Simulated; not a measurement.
**Ionic part of the dielectric constant of GaAs, mode by mode**

The calculation used an electronic-structure code, DFT PBEsol, scalar-relativistic, plane waves, PAW. Cutoff 420 eV, 12×12×12 k-points (Γ-centred), fixed occupations. No spin polarisation. Phonons by linear response, acoustic sum rule imposed.

Symmetry: F-43m, No. 216, cubic system. Conventional cell: a = 5.659 Å, b = 5.659 Å, c = 5.659 Å, α = 90.00°, β = 90.00°, γ = 90.00°. Ga (site symmetry -43m) is surrounded by 4 As at 2.45 Å. As (site symmetry -43m) is surrounded by 4 Ga at 2.45 Å.

The run warned that the force constants aren't converged on this k mesh, so the frequencies and all that is formed from them are rough.

The primitive cell has V = 45.31 Å³ and ε∞,yy = 14.269. Each polar mode adds Δε = (4.92064×10⁷/V)·S/ν² along y, with S its oscillator strength in e²/amu, ν in cm⁻¹ and V in Å³.

Q: From these modes, find each Δε and ε0,yy.
| ν (cm⁻¹) | S_yy (e²/amu) |
| --- | --- |
| 262.5 | 0.124 |

A:
```csv
ν (cm⁻¹),Δε
262.5,1.96
```

The sum is 1.955, so ε0,yy = 16.22; the run's tensor has 16.22.

Q: Where do the longitudinal modes lie for a wave vector along y?

A: At 280 cm⁻¹. The Lyddane–Sachs–Teller product Π(ν_LO/ν_TO)² = 1.14 matches ε0/ε∞ = 1.14.

The static dielectric response of GaAs is overwhelmingly electronic: the lattice adds only about 1.96 to an ε∞ of 14.269. This is typical of a weakly polar, largely covalent semiconductor, in which soft sp³ bonding electrons polarise easily while the modest Ga–As charge transfer gives the optical mode only a moderate dipole. Zinc blende has a single threefold-degenerate polar mode, so cubic symmetry makes the y component representative of every direction.

The electronic part is clearly larger than the established experimental value, probably because PBEsol underestimates the band gap and so makes interband polarisation too easy. The excess carries straight into ε0 and also screens the macroscopic field that lifts the longitudinal mode above the transverse one, which tends to make the splitting too small. The ionic term itself doesn't contain ε∞ explicitly and is less directly exposed to this error. The Lyddane–Sachs–Teller agreement shows that the mode sum and the longitudinal frequency are mutually consistent, not that either is accurate.

Timing: a run of the PBEsol phonon calculation behind this took 25 min of wall time on one thread of Arm Neoverse V1, with a peak memory of 2.1 GiB. Launch command: `dft run input.yaml --threads 1 --pin off --max-ram 4096MiB --backend cpu --events-out ev --progress --plain --runs-dir out`. The host was shared, so the time is rough. The program was a development build.
